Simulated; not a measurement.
Crystal: MgS.

```xyz
4
Lattice="4.0346 0.0000 0.0000 -2.0173 3.4941 0.0000 0.0000 0.0000 6.4323" Properties=species:S:1:pos:R:3 pbc="T T T"
S     2.0173    1.1647    5.6556
S     0.0000    2.3294    2.4394
Mg    0.0000    2.3294    6.4050
Mg    2.0173    1.1647    3.1888
```

The cell comes from a database or a generator and needn't be the stable form of this composition.

Program: an electronic-structure code. Alike in all runs: potentials or basis all-electron LAPW, scalar-relativistic; no spin polarisation; cell as given; basis error allowed 0.002 eV/atom.

Problem. Order these runs on this cell by their band gap on the k mesh, lowest first.
A. level r2SCAN; k mesh 8 × 8 × 4; cutoff (eV) 191; smearing fermi-dirac 0.05 eV; mesh quality not flagged
B. level PBE; k mesh 5 × 5 × 2; cutoff (eV) 191; smearing fermi-dirac 0.03 eV; mesh quality coarse
C. level PBEsol; k mesh 8 × 8 × 4; cutoff (eV) 192; smearing fermi-dirac 0.05 eV; mesh quality not flagged

Solution. C (3.27 eV), B (3.44 eV), A (4.12 eV).

Caveats: some runs use coarse meshes.

Wall times with 4 atoms in the input: PBE single point, 3.5 s; PBEsol band structure, 11 s; r2SCAN band structure, 14 s. They ran on 2 threads of Intel Xeon at 2.7 GHz. The times give a sense of scale, and aren't a controlled comparison. The hosts were shared, so the times are rough. The program was a development build.
